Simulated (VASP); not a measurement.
# Mg3Sn in VASP: reference runs

Aim: a first look at Mg3Sn with PBE, on the cell as given.

Program: VASP 6.6.1. These are calculated values, not measurements. Logs are shortened: lines on timing, memory, paths and dates and some standing lists are left out, and cuts for length are marked.

### 1 The undisturbed slab

The cell holds a slab with vacuum, 12 atoms: a = 4.446 Å, b = 4.446 Å, c = 26.115 Å, α = 90.00°, β = 90.00°, γ = 90.00°.

### 2 Single point, PBE (the (1 0 0) slab of Mg3Sn, cut from the database cell, not relaxed)

File INCAR:

```
PREC = Accurate
ENCUT = 520
EDIFF = 1E-7
ISMEAR = -1
SIGMA = 0.05
LREAL = False
LASPH = True
NELM = 60
ALGO = Normal
ISIF = 2
LWAVE = False
LCHARG = True
LDIPOL = True
IDIPOL = 3
DIPOL = 0.5 0.5 0.500
GGA = PE
LELF = True
LVHAR = True
LVACPOTAV = True
NBANDS = 42
```

File KPOINTS:

```
regular mesh
0
Gamma
  6 6 1
```

File POSCAR:

```
Mg3Sn
1.0
    4.4458640767      0.0000000000      0.0000000000
    0.0000000000      4.4458640767      0.0000000000
    0.0000000000      0.0000000000     26.1146601917
Mg Sn
9 3
Direct
    0.5000000000      0.0000000000      0.2871950064
    0.0000000000      0.5000000000      0.2871950064
    0.5000000000      0.5000000000      0.3723170038
    0.5000000000      0.0000000000      0.4574390013
    0.0000000000      0.5000000000      0.4574390013
    0.5000000000      0.5000000000      0.5425609987
    0.5000000000      0.0000000000      0.6276829962
    0.0000000000      0.5000000000      0.6276829962
    0.5000000000      0.5000000000      0.7128049936
    0.0000000000      0.0000000000      0.3723170038
    0.0000000000      0.0000000000      0.5425609987
    0.0000000000      0.0000000000      0.7128049936
```

Potentials or basis: VASP PAW PBE potentials, release 64 (Mg, Sn_d).

On the command line:

```console
cat potpaw_PBE.64/Mg/POTCAR potpaw_PBE.64/Sn_d/POTCAR > POTCAR
mpirun -np 1 vasp_std > vasp.out
```

OUTCAR:

```text
PREC = Accurate
   ENCUT = 520
   EDIFF = 1E-7
   ISMEAR = -1
   LREAL = False
   LASPH = True
   NELM = 60
   ISIF = 2
   GGA = PE

 ion  position               nearest neighbor table
   1  0.500  0.000  0.287-   3 3.14  10 3.14   3 3.14  10 3.14   2 3.14   2 3.14   2 3.14   2 3.14

   2  0.000  0.500  0.287-   3 3.14  10 3.14  10 3.14   3 3.14   1 3.14   1 3.14   1 3.14   1 3.14

   3  0.500  0.500  0.372-   1 3.14   2 3.14   1 3.14   2 3.14  10 3.14  10 3.14  10 3.14  10 3.14
                             5 3.14   5 3.14   4 3.14   4 3.14
   4  0.500  0.000  0.457-   6 3.14  11 3.14   6 3.14  11 3.14   5 3.14   5 3.14   5 3.14   5 3.14
                             3 3.14  10 3.14  10 3.14   3 3.14
   5  0.000  0.500  0.457-   6 3.14  11 3.14  11 3.14   6 3.14   4 3.14   4 3.14   4 3.14   4 3.14
                             3 3.14  10 3.14  10 3.14   3 3.14
   6  0.500  0.500  0.543-   4 3.14   5 3.14   4 3.14   5 3.14  11 3.14  11 3.14  11 3.14  11 3.14
                             8 3.14   8 3.14   7 3.14   7 3.14
   7  0.500  0.000  0.628-   9 3.14  12 3.14   9 3.14  12 3.14   8 3.14   8 3.14   8 3.14   8 3.14
                             6 3.14  11 3.14  11 3.14   6 3.14
   8  0.000  0.500  0.628-   9 3.14  12 3.14  12 3.14   9 3.14   7 3.14   7 3.14   7 3.14   7 3.14
                             6 3.14  11 3.14  11 3.14   6 3.14
   9  0.500  0.500  0.713-   7 3.14   8 3.14   7 3.14   8 3.14  12 3.14  12 3.14  12 3.14  12 3.14

  10  0.000  0.000  0.372-   1 3.14   2 3.14   2 3.14   1 3.14   3 3.14   3 3.14   3 3.14   3 3.14
                             4 3.14   5 3.14   4 3.14   5 3.14
  11  0.000  0.000  0.543-   4 3.14   5 3.14   5 3.14   4 3.14   6 3.14   6 3.14   6 3.14   6 3.14
                             7 3.14   8 3.14   7 3.14   8 3.14
  12  0.000  0.000  0.713-   7 3.14   8 3.14   8 3.14   7 3.14   9 3.14   9 3.14   9 3.14   9 3.14

  LATTYP: Found a simple tetragonal cell.
 ALAT       =     4.4458640767
 C/A-ratio  =     5.8739223110

  Lattice vectors:

 A1 = (   4.4458640767,   0.0000000000,   0.0000000000)
 A2 = (   0.0000000000,   4.4458640767,   0.0000000000)
 A3 = (   0.0000000000,   0.0000000000,  26.1146601917)

Analysis of symmetry for initial positions (statically):
=====================================================================
 Subroutine PRICEL returns:
 Original cell was already a primitive cell.

 Routine SETGRP: Setting up the symmetry group for a
 simple tetragonal supercell.

 Subroutine GETGRP returns: Found  8 space group operations
 (whereof  8 operations were pure point group operations)
 out of a pool of 16 trial point group operations.

The static configuration has the point symmetry C_4v.

Analysis of symmetry for dynamics (positions and initial velocities):
=====================================================================
 Subroutine PRICEL returns:
 Original cell was already a primitive cell.

 Routine SETGRP: Setting up the symmetry group for a
 simple tetragonal supercell.

 Subroutine GETGRP returns: Found  8 space group operations
 (whereof  8 operations were pure point group operations)
 out of a pool of 16 trial point group operations.

The dynamic configuration has the point symmetry C_4v.

 Subroutine INISYM returns: Found  8 space group operations
 (whereof  8 operations are pure point group operations),
 and found     1 'primitive' translations

----------------------------------------------------------------------------------------

                                     Primitive cell

  volume of cell :     516.1747

  direct lattice vectors                    reciprocal lattice vectors
     4.445864077  0.000000000  0.000000000     0.224928154  0.000000000  0.000000000
     0.000000000  4.445864077  0.000000000     0.000000000  0.224928154  0.000000000
     0.000000000  0.000000000 26.114660192     0.000000000  0.000000000  0.038292668

  length of vectors
     4.445864077  4.445864077 26.114660192     0.224928154  0.224928154  0.038292668

  position of ions in fractional coordinates (direct lattice)
     0.500000000  0.000000000  0.287195006
     0.000000000  0.500000000  0.287195006
     0.500000000  0.500000000  0.372317004
     0.500000000  0.000000000  0.457439001
     0.000000000  0.500000000  0.457439001
     0.500000000  0.500000000  0.542560999
     0.500000000  0.000000000  0.627682996
     0.000000000  0.500000000  0.627682996
     0.500000000  0.500000000  0.712804994
     0.000000000  0.000000000  0.372317004
     0.000000000  0.000000000  0.542560999
     0.000000000  0.000000000  0.712804994

  ion indices of the primitive-cell ions
   primitive index   ion index
                 1           1
                 2           2
                 3           3
                 4           4
                 5           5
                 6           6
                 7           7
                 8           8
                 9           9
                10          10
                11          11
                12          12

----------------------------------------------------------------------------------------

 KPOINTS: regular mesh

Automatic generation of k-mesh.
 Grid dimensions read from file:
 generate k-points for:    6    6    1

 Generating k-lattice:

  Cartesian coordinates                     Fractional coordinates (reciprocal lattice)
     0.037488026  0.000000000  0.000000000     0.166666667  0.000000000  0.000000000
     0.000000000  0.037488026  0.000000000     0.000000000  0.166666667  0.000000000
     0.000000000  0.000000000  0.038292668     0.000000000  0.000000000  1.000000000

  Length of vectors
     0.037488026  0.037488026  0.038292668

  Shift w.r.t. Gamma in fractional coordinates (k-lattice)
     0.000000000  0.000000000  0.000000000

 Subroutine IBZKPT returns following result:
 ===========================================

 Found     10 irreducible k-points:

 Following reciprocal coordinates:
            Coordinates               Weight
  0.000000  0.000000  0.000000      1.000000
  0.166667  0.000000  0.000000      4.000000
  0.333333  0.000000  0.000000      4.000000
  0.500000  0.000000  0.000000      2.000000
  0.166667  0.166667  0.000000      4.000000
  0.333333  0.166667  0.000000      8.000000
  0.500000  0.166667  0.000000      4.000000
  0.333333  0.333333  0.000000      4.000000
  0.500000  0.333333  0.000000      4.000000
  0.500000  0.500000  0.000000      1.000000
   k-points           NKPTS =     10   k-points in BZ     NKDIM =     10   number of bands    NBANDS=     42
   number of dos      NEDOS =    301   number of ions     NIONS =     12
   total plane-waves  NPLWV = 254016
   dimension x,y,z NGX =    36 NGY =   36 NGZ =  196
   dimension x,y,z NGXF=    72 NGYF=   72 NGZF=  392
   ions per type =               9   3
   NGX,Y,Z   is equivalent  to a cutoff of  13.46, 13.46, 12.48 a.u.
   NGXF,Y,Z  is equivalent  to a cutoff of  26.92, 26.92, 24.95 a.u.
 SYSTEM =  unknown system
   PREC   = accura    normal or accurate (medium, high low for compatibility)
   ISTART =      0    job   : 0-new  1-cont  2-samecut
   ICHARG =      2    charge: 1-file 2-atom 10-const
   ISPIN  =      1    spin polarized calculation?
   LNONCOLLINEAR =      F non collinear calculations
   LSORBIT =      F    spin-orbit coupling
   LASPH  =      T    aspherical Exc in radial PAW
   ENCUT  =  520.0 eV  38.22 Ry    6.18 a.u.   8.27  8.27 48.56*2*pi/ulx,y,z
   NELM   =     60;   NELMIN=  2; NELMDL= -5     # of ELM steps
   EDIFF  = 0.1E-06   stopping-criterion for ELM
   LREAL  =      F    real-space projection
   EDIFFG = 0.1E-05   stopping-criterion for IOM
   NSW    =      0    number of steps for IOM
   IBRION =     -1    ionic relax: 0-MD 1-quasi-New 2-CG
   NFREE  =      0    steps in history (QN), initial steepest desc. (CG)
   ISIF   =      2    stress and relaxation
   ISYM   =      2    0-nonsym 1-usesym 2-fastsym
   POTIM  = 0.5000    time-step for ionic-motion
   TEBEG  =    0.0;   TEEND  =   0.0 temperature during run
   PSTRESS=    0.0 pullay stress
   NELECT =      60.0000    total number of electrons
   NUPDOWN=      -1.0000    fix difference up-down
   EMIN   =  10.00;   EMAX   =-10.00  energy-range for DOS
   EFERMI =   0.00;   METHOD = LEGACY
   ISMEAR =    -1;   SIGMA  =   0.05  broadening in eV -4-tet -1-fermi 0-gaus
   EFERMI_NEDOS =   21; number of points for ismear=-14 and -15
   IALGO  =     38    algorithm
   IMIX   =      4    mixing-type and parameters
     AMIX     =   0.40;   BMIX     =  1.00
     AMIX_MAG =   1.60;   BMIX_MAG =  1.00
  volume/ion in A,a.u.               =      43.01       290.28
  Fermi-wavevector in a.u.,A,eV,Ry     =   0.798962  1.509820  8.685155  0.638341
  Thomas-Fermi vector in A             =   1.905974
   LORBIT       =      0    0 simple, 1 ext, 2 COOP (PROOUT), +10 PAW based schemes
   GGA     = PE    functional components
   LHFCALC =     F    Hartree Fock is set to
   AEXX    =    0.0000 exact exchange contribution
   IVDW    =     0    specifies the selected vdW correction
   LEPSILON=     F    determine dielectric tensor
   LRPA    =     F    only Hartree local field effects (RPA)
 non-spin polarized calculation
  energy-cutoff  :      520.00
  volume of cell :      516.17
 maximum number of plane-waves:     13925
 NGX is ok and might be reduce to    36
   NGX = 17   NGY = 17   NGZ = 97

 dipolmoment           0.000000      0.000000     -0.120691 electrons x Angstroem

 number of electron      59.9999984 magnetization

 dipolmoment           0.000000      0.000000      0.026456 electrons x Angstroem

 Free energy of the ion-electron system (eV)
  ---------------------------------------------------
  ext. energy  EPLUGINS =         0.00000000
  ---------------------------------------------------
  free energy    TOTEN  =       -25.00217653 eV

  energy without entropy =      -24.96208287  energy(sigma->0) =      -24.98212970

 E-fermi :   0.5679     XC(G=0):  -5.4811

 val. band max:        0.5381441766   @ k =   0.5000   0.0000   0.0000
 cond. band min:       0.6022268774   @ k =   0.1667   0.0000   0.0000
 fundamental gap:      0.0640827008
 Fermi energy:         0.5679461873

 k-point     1 :       0.0000    0.0000    0.0000
  band No.  band energies     occupation
      1     -20.5846      2.00000
      2     -20.5846      2.00000
      3     -20.5843      2.00000
      4     -20.5779      2.00000
      5     -20.5729      2.00000
      6     -20.5521      2.00000
[... 34 lines left out ...]
     41       3.5961      0.00000
     42       3.7298      0.00000

 k-point     2 :       0.1667    0.0000    0.0000
  band No.  band energies     occupation
      1     -20.5854      2.00000
      2     -20.5845      2.00000
      3     -20.5837      2.00000
      4     -20.5757      2.00000
      5     -20.5736      2.00000
      6     -20.5529      2.00000
[... 34 lines left out ...]
     41       3.8468      0.00000
     42       4.2308      0.00000

 k-point     3 :       0.3333    0.0000    0.0000
  band No.  band energies     occupation
      1     -20.5871      2.00000
      2     -20.5843      2.00000
      3     -20.5830      2.00000
      4     -20.5750      2.00000
      5     -20.5708      2.00000
      6     -20.5546      2.00000
[... 267 lines left out ...]
      4     -20.5787      2.00000
      5     -20.5635      2.00000
      6     -20.5552      2.00000
[... 34 lines left out ...]
     41       4.1093      0.00000
     42       4.2362      0.00000

 k-point    10 :       0.5000    0.5000    0.0000
  band No.  band energies     occupation
      1     -20.5877      2.00000
      2     -20.5877      2.00000
      3     -20.5797      2.00000
      4     -20.5784      2.00000
      5     -20.5615      2.00000
      6     -20.5551      2.00000
[... 34 lines left out ...]
     41       3.8984      0.00000
     42       4.0215      0.00000

------------------------ aborting loop because EDIFF is reached ----------------------------------------

  FORCE on cell =-STRESS in cart. coord.  units (eV):
  Direction    XX          YY          ZZ          XY          YZ          ZX
  --------------------------------------------------------------------------------------
  -------------------------------------------------------------------------------------
  Total       -1.4894529     -1.4894529      3.4547255      0.0000000      0.0000000      0.0000000
  in kB       -4.6231780     -4.6231780     10.7232737      0.0000000      0.0000000      0.0000000
  external PRESSURE =       0.4923059 kB  Pullay stress =       0.0000000 kB

 VOLUME and BASIS-vectors are now :
 -----------------------------------------------------------------------------
  energy-cutoff  :      520.00
  volume of cell :      516.17
      direct lattice vectors                 reciprocal lattice vectors
     4.445864077  0.000000000  0.000000000     0.224928154  0.000000000  0.000000000
     0.000000000  4.445864077  0.000000000     0.000000000  0.224928154  0.000000000
     0.000000000  0.000000000 26.114660192     0.000000000  0.000000000  0.038292668

 POSITION                                       TOTAL-FORCE (eV/Angst)
 -----------------------------------------------------------------------------------
      2.22293      0.00000      7.50000         0.000000      0.000000     -0.161624
      0.00000      2.22293      7.50000         0.000000      0.000000     -0.161624
      2.22293      2.22293      9.72293         0.000000      0.000000      0.001399
      2.22293      0.00000     11.94586         0.000000      0.000000      0.017164
      0.00000      2.22293     11.94586         0.000000     -0.000000      0.017164
      2.22293      2.22293     14.16880         0.000000      0.000000      0.017350
      2.22293      0.00000     16.39173         0.000000     -0.000000      0.123343
      0.00000      2.22293     16.39173        -0.000000      0.000000      0.123343
      2.22293      2.22293     18.61466         0.000000      0.000000      0.213414
      0.00000      0.00000      9.72293         0.000000     -0.000000      0.003591
      0.00000      0.00000     14.16880        -0.000000      0.000000     -0.181553
      0.00000      0.00000     18.61466         0.000000      0.000000     -0.011968
 -----------------------------------------------------------------------------------
    total drift:                                0.000000     -0.000000      0.000474

  FREE ENERGIE OF THE ION-ELECTRON SYSTEM (eV)
  ---------------------------------------------------
  free  energy   TOTEN  =       -25.0021765310 eV

  energy  without entropy=      -24.9620828696  energy(sigma->0) =      -24.98212970

 vacuum level on the upper side and lower side of the slab         4.679         4.437
```

It took 4.1 min on 1 thread of Intel Xeon 6975P-C (Granite Rapids), shared host; peak memory 0.64 GiB.

What came out:

```yaml
Free_energy: -25.0022 eV
Largest_force: 0.213 eV/Å
Band_gap_on_the_k_mesh: none (metal or under the smearing width)
Work_function_of_the_upper_face: 4.11 eV
Work_function_of_the_lower_face: 3.87 eV
```

Forces on the atoms (eV/Å):
```
Mg   0.000  0.000 -0.162
Mg   0.000  0.000 -0.162
Mg   0.000  0.000  0.001
Mg   0.000  0.000  0.017
Mg   0.000  0.000  0.017
Mg   0.000  0.000  0.017
Mg   0.000  0.000  0.123
Mg   0.000  0.000  0.123
Mg   0.000  0.000  0.213
Sn   0.000  0.000  0.004
Sn   0.000  0.000 -0.182
Sn   0.000  0.000 -0.012
```
